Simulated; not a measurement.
TaSeS:

```xyz
3
Lattice="3.4333 0.0000 0.0000 -1.7167 2.9733 0.0000 0.0000 0.0000 6.3999" Properties=species:S:1:pos:R:3 pbc="T T T"
Ta    0.0000    0.0000    0.0678
Se    1.7167    0.9911    4.7610
S     0.0000    1.9822    1.5712
```

The cell comes from a database or a generator and needn't be the stable form of this composition.

Base run:

```yaml
Program: an electronic-structure code
Functional: r2SCAN
Potentials_or_basis: built-in PAW
Cutoff: 500 eV
Density_cutoff: 2000 eV
k_mesh: 9 × 9 × 4
Occupations: fermi-dirac, width 0.05 eV
Spin: no spin polarisation
```

Its results: band gap on the k mesh none (metal or under the smearing width); pressure -1.8 GPa; largest force 0.489 eV/Å.

Task: The run is repeated on the same cell with these changes: functional from r2SCAN to PBEsol; cutoff from 500 eV to 420 eV; density cutoff from 2000 eV to 1680 eV; spin from no spin polarisation to spin-orbit coupling, no magnetisation; potential files from those of the base run to others of the same set. What comes out?

Result: Band gap on the k mesh none (metal or under the smearing width); pressure -4.4 GPa; largest force 0.424 eV/Å.

Several settings changed at once, so the effect can't be laid on one alone.

Caveats: the PAW data sets come from PBE, with cores solved anew for the run's functional, which leaves a small shift of forces and pressure; this functional lacks dispersion, which binds the layers, so the pressure and a relaxed spacing across them are unreliable (some runs).

Not every run made on this cell is shown here.

Wall-clock times with 3 atoms in the input: r2SCAN band structure, 26 s; PBEsol band structure with spin-orbit coupling, 54 s. They ran on 2 threads of Intel Xeon at 2.5 GHz (Skylake/Cascade Lake). Launch command: `dft run input.yaml --threads 2 --pin off --max-ram 5632MiB --backend cpu --events-out ev --progress --plain --runs-dir out`. The times give a sense of scale, and aren't a controlled comparison. The hosts were shared, so the times are rough. The program was a development build.
